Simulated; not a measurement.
CrTe2:

```
Te Cr
1.0
     3.86326    0.00000    0.00000
    -1.93163    3.34568    0.00000
     0.00000    0.00000    6.19955
Te Cr
2 1
Direct
  0.66667 0.33333 0.74788
  0.33333 0.66667 0.25212
  0.00000 0.00000 0.50000
```

The cell is a database's computed one.

```yaml
Program: an electronic-structure code
Task: relaxation of cell and atoms
Functional: LDA
Potentials_or_basis: built-in PAW
Cutoff: "420 eV (not typed: the program's choice for these potentials)"
k_mesh: 8 × 8 × 5
Occupations: fermi-dirac, width 0.05 eV
Spin: collinear spin, ferromagnetic start
Starting_moments: "[0.0, 0.0, 3.0] μB"
```

At the start: volume 26.71 Å³/atom.

Question: How do energy, volume and symmetry change on relaxing?

Answer: It ends after 7 steps and the volume is 23.41 Å³/atom (-12.4 %); space group P-3m1 (No. 164, to 0.05 Å); moment 2.34 μB per cell.

Step by step:
| step | energy change (eV) | largest force (eV/Å) | volume (Å³) |
| --- | --- | --- | --- |
| 1 | 0.0000 | 0.4306 | 80.13 |
| 2 | -0.1551 | 0.4661 | 69.31 |
| 3 | -0.1763 | 0.0612 | 71.34 |
| 4 | -0.1800 | 0.0185 | 70.15 |
| 5 | -0.1800 | 0.0112 | 70.23 |
| 6 | -0.1802 | 0.0001 | 70.22 |
| 7 | -0.1778 | 0.0002 | 70.22 |

Final structure:
```cif
data_structure
_symmetry_space_group_name_H-M 'P 1'
_symmetry_Int_Tables_number 1
_cell_length_a 3.7152
_cell_length_b 3.7152
_cell_length_c 5.8749
_cell_angle_alpha 90.000
_cell_angle_beta 90.000
_cell_angle_gamma 120.000
_cell_volume 70.22
loop_
_atom_site_label
_atom_site_type_symbol
_atom_site_fract_x
_atom_site_fract_y
_atom_site_fract_z
_atom_site_occupancy
Te1 Te 0.66667 0.33333 0.75850 1
Te2 Te 0.33333 0.66667 0.24150 1
Cr1 Cr 0.00000 0.00000 0.50000 1
```

Caveat: the plane-wave basis is chosen anew once the cell has moved, so the energies of steps on either side of that aren't comparable; a cell with one magnetic atom can't hold antiferromagnetic order, which such compounds often take; the PAW data sets come from PBE, with cores solved anew for the run's functional, which leaves a small shift of forces and pressure.

The LDA cell relaxation behind this (3 atoms in its input) needed 14 s of wall time on 2 threads of AMD EPYC 9R45 (Zen 5), with a peak memory of 0.54 GiB. The command was `dft run input.yaml --threads 2 --pin off --max-ram 5632MiB --backend cpu --events-out ev --progress --plain --runs-dir out`. The host was shared with other jobs. The program was a development build.
